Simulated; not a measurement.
# In2Bi: biaxial strain in the a-b plane

An exercise on one series of results from a longer session: the logs are not shown, and one member is left open.

Program: an electronic-structure code. Level of theory: DFT r2SCAN, scalar-relativistic, plane waves, PAW. These are calculated values, not measurements.

2 further runs of the same task are left out: 2 set aside as unsound or not needed.

## The starting structure

Symmetry: P6_3/mmc, No. 194, hexagonal system. Conventional cell: a = 5.641 Å, b = 5.641 Å, c = 6.359 Å, α = 90.00°, β = 90.00°, γ = 120.00°. Around In (site symmetry -3m) lie 8 In at 3.18 to 3.62 Å and 6 Bi at 3.62 Å. Around In (site symmetry -6m2) lie 5 Bi at 3.18 to 3.26 Å and 6 In at 3.62 Å. Bi (site symmetry -6m2) is surrounded by 11 In at 3.18 to 3.62 Å.

Coordinates:

```
CELL_PARAMETERS angstrom
5.64125 0.00000 0.00000
-2.82062 4.88547 0.00000
0.00000 0.00000 6.35936
ATOMIC_POSITIONS crystal
In 0.00000 0.00000 0.00000
In 0.00000 0.00000 0.50000
In 0.33333 0.66667 0.75000
In 0.66667 0.33333 0.25000
Bi 0.33333 0.66667 0.25000
Bi 0.66667 0.33333 0.75000
```

It is the result of an earlier relaxation at this level (volume 29.21 Å³/atom; gap on the mesh: none (metal)).

The unstrained cell was computed beforehand with the same settings: E(σ→0) = -47269.1268 eV for 6 atoms, gap none (metal).

Set-up of the first run:

Input file input.yaml:

```yaml
crystal:
  lattice:
    - [5.5566311267, 0.0, 0.0]
    - [-2.7783155633, 4.8121837151, 0.0]
    - [0.0, 0.0, 6.4165959067]
  atoms:
    - { symbol: In, position: [0.0, 0.0, 0.0] }
    - { symbol: In, position: [0.0, 0.0, 0.5] }
    - { symbol: In, position: [0.3333333333, 0.6666666667, 0.75] }
    - { symbol: In, position: [0.6666666667, 0.3333333333, 0.25] }
    - { symbol: Bi, position: [0.3333333333, 0.6666666667, 0.25] }
    - { symbol: Bi, position: [0.6666666667, 0.3333333333, 0.75] }
basis:
  ecutwfc: 500
kpoints:
  mp_grid: { grid: [6, 6, 6] }
hamiltonian:
  xc: r2scan
scf:
  occupations: { method: gaussian, width: 0.1 }
output:
  forces: true
  stress: true
  eigenvalues: true
relax:
  adjacent_minimum: "off"
  f_tol: 0.008
  max_steps: 40
  cell: { stress_tol: 0.015, fix: [a, b, gamma] }
```

Launch:

```bash
> dft run input.yaml --threads 1 --pin off --max-ram 2560MiB --backend cpu --events-out ev --progress --plain --runs-dir out
```

Steps of the session up to this table: The cell strained by -1.5 %; The cell strained by +1.5 %; Strain -3.0 %; At +3.0 %; The cell strained by -4.5 %; The cell strained by +4.5 %.

One table of the session follows, with a row left open; its other results are not shown here.

Lengths are those of the vectors of the cell that was run; stresses in GPa:

```
strain (%)  ΔE (meV/atom)  a (Å)  b (Å)  c (Å)
      -4.5           10.2  5.387  5.387  6.823
      -3.0            4.0  5.472  5.472  6.661
      -1.5            1.9  5.557  5.557  6.484
      +0.0            0.0  5.641  5.641  6.359
      +1.5            2.0  5.726  5.726  6.297
      +3.0              ?      ?      ?      ?
      +4.5           23.9  5.895  5.895  6.246
```

Estimate the missing values for strain (%) = +3.0.

Worked estimate for «ΔE (meV/atom)». A straight line through the neighbours (1.5, 2.0) and (4.5, 23.9) gives 2.0 + (23.9 − 2.0) × (3.0 − 1.5) / (4.5 − 1.5) = 12.9; a parabola fitted to 3 rows on both sides gives 10.0.

The run gave: ΔE (meV/atom): 10.0; a (Å): 5.810; b (Å): 5.810; c (Å): 6.267. In «ΔE (meV/atom)» the line misses by +2.9 and the parabola by 0.0.

ΔE is over the unstrained cell. Stress in GPa, positive in compression, on the Cartesian axes of the input. 

Wall time of the runs with 6 atoms in the input: r2SCAN single point, 26 s; r2SCAN cell relaxation (7 runs), 83 s to 5 min each. They ran on one thread of Arm Neoverse V1 or Arm Neoverse V2. Each time covers all that its run computed. The hosts were shared, so the times are rough. The program was a development build.
